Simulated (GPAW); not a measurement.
CuPd (Skaergaardite): optical spectrum with RPBE

Crystal: CuPd (Skaergaardite).

```
Pd Cu
1.0
     2.98800    0.00000    0.00000
     0.00000    2.98800    0.00000
     0.00000    0.00000    2.98800
Pd Cu
1 1
Cartesian
  1.4940 1.4940 1.4940
  0.0000 0.0000 0.0000
```

```
Program             : GPAW 26.7.0
Task                : optical spectrum
Functional          : RPBE
Potentials or basis : the program's PAW data sets (release 1.2.1) made for this functional
Cutoff              : 500 eV
Basis               : pw
k mesh              : 7 × 7 × 7
Occupations         : fermi-dirac, width 0.05 eV
Spin                : no spin polarisation
Eta                 : 0.1 eV
Response ecut       : 50 eV
Scissors            : 0 eV
Kernel              : RPA
Maxiter             : 150
Response k mesh     : 22 × 22 × 22
Domega0             : 0.05 eV
Omega2              : 10 eV
Response bands      : 34
Directions          : ["x"]
Intraband           : yes
```

```
Band gap on the k mesh : none (metal or under the smearing width)
```

Dielectric function (mean over the directions given):
```
energy (eV)  real part  imaginary part
       0.51    -101.88           72.68
       0.88     -27.25           31.21
       1.43      -6.02           23.85
       1.89     -10.31           23.30
       2.42      -4.59           13.22
       2.79      -6.13           10.50
       3.30      -3.67            7.90
       3.76      -2.67            6.45
       4.30      -2.21            5.66
       4.79      -1.09            5.48
       5.16      -1.24            5.49
       5.68      -1.95            4.32
       6.15      -1.64            3.69
       6.63      -1.16            2.58
       7.12      -0.44            2.36
       7.55       0.09            2.15
       8.07       0.56            2.35
       8.52       0.53            2.70
       9.08       0.50            2.93
       9.56       0.21            2.79
       9.96       0.06            2.57
      10.46       0.06            2.57
      10.88      -0.03            2.52
      11.41      -0.14            2.29
      11.96      -0.31            1.92
      12.30      -0.18            1.77
      12.77      -0.14            1.66
      13.36      -0.01            1.49
      13.85       0.03            1.44
      14.35       0.02            1.34
      14.73       0.18            1.25
      15.26       0.09            1.21
      15.80       0.28            1.17
      16.36       0.36            1.15
      16.93       0.45            1.27
      17.36       0.21            1.32
      17.96       0.22            1.26
      18.58       0.09            1.09
      19.22       0.18            0.91
      19.87       0.24            0.93
```

It took 2.6 min on 1 thread of Arm Neoverse V2, on a shared host, peak memory 0.55 GiB.

Caveat: the intraband term hangs on this k mesh; the long-wavelength limit can be off by several per cent where d states take part; independent-particle spectra lack excitons.
